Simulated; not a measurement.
What is wrong with this input? (YAu)

Intended: YAu, PBE, plane waves and PAW. The input: Its settings were carried over from an input for a code that works in rydberg.

```yaml
crystal:
  lattice:
    - [3.559, 0.0, 0.0]
    - [0.0, 3.559, 0.0]
    - [0.0, 0.0, 3.559]
  atoms:
    - { symbol: "Y", position: [0.5, 0.5, 0.5] }
    - { symbol: Au, position: [0.0, 0.0, 0.0] }
basis:
  ecutwfc: 40
kpoints:
  mp_grid: { grid: [12, 12, 12] }
hamiltonian:
  xc: pbe
scf:
  occupations: { method: gaussian, width: 0.1 }
output:
  forces: true
  stress: true
  eigenvalues: true
```

Output, shortened (HF is the Harris–Foulkes energy, dr2 the density residual in eV):

```text
Pseudopotential: Au, paw, valence charge 19, recommended cutoff 420 eV (normal)
Crystal: 2 atoms, lattice volume = 45.080 Å³
Basis set: ecut = 40 eV, 27 PW (Γ), exchange–correlation on 16×16×16 points (8 copies of the dense FFT grid, shifted against one another)
Bands: 19, of which v1, the nominal top of the filled ones, is band 15 counted from 1 (14 counted from 0)
Symmetry: 48 space group operations
Space group: Pm-3m (ITA 221), of the structure as read, at distance tolerance 3.6e-5 Å
k-points: 84 of 1728
Initial density: superposition of atomic densities, corrected by the library's trained network
SCF iter   1: HF=-16449.776799 eV  Δρ=1.23e0  dr2=8.45e2
SCF iter   2: HF=-15802.854292 eV  Δρ=2.34e-1  dr2=3.80e1
SCF iter   3: HF=-15774.160662 eV  Δρ=8.00e-2  dr2=3.18e0
SCF iter   4: HF=-15772.260380 eV  Δρ=1.54e-2  dr2=1.67e-1
   ...
SCF iter   8: HF=-15772.122035 eV  Δρ=7.10e-5  dr2=2.24e-6
SCF iter   9: HF=-15772.122034 eV  Δρ=3.87e-5  dr2=7.27e-7
SCF iter  10: F=-15772.122033 eV  HF=-15772.122033 eV  Δρ=8.29e-6  dr2=3.28e-8
SCF 1 converged in 10 iterations: F = -15772.122033 eV  dr2 = 3.28e-8
SCF converged after 10 iterations
Free energy (F): -15772.122033 eV
E sigma→0 (E₀):  -15772.119471 eV
Entropy (-TS):   -0.005124 eV (-2.562 meV/atom)
Fermi energy:    30.544530 eV
--- Forces (eV/Å), atoms counted from 1 ---
  atom   1  Y      0.00000000    -0.00000000    -0.00000000
  atom   2  Au    -0.00000000     0.00000000     0.00000000
--- Stress (GPa, compression-positive) ---
    -3194.549992       0.000000      -0.000000
        0.000000   -3194.549992       0.000000
        0.000000       0.000000   -3194.549992
  P = ⅓ Tr σ = -3194.5500 GPa (-31945.500 kbar)
```

Question: Which fault does the input hold?
A. Lattice vectors in bohr read as angstrom
B. One k-point for a metal
C. A Hubbard U on a species that isn't in the cell
D. A cutoff meant in rydberg typed as eV
E. A Hubbard U on a shell that the atom lacks

Answer: D. A bare number is read in eV; 1 Ry is 13.606 eV. The cure is a cutoff in eV, here the recommended one.

Mended input, as a difference:

```diff
 basis:
-  ecutwfc: 40
+  ecutwfc: 420
```

With the mended input the run converges and gives a pressure of 3.59 GPa, no gap. The faulty run's energy lay 614 eV per atom higher.

Of two timed runs behind this (PBE single point; inputs of 2 atoms), the shorter took 0.54 s of wall time and the longer 2 s, on 2 threads (processor not recorded). The program was a development build.
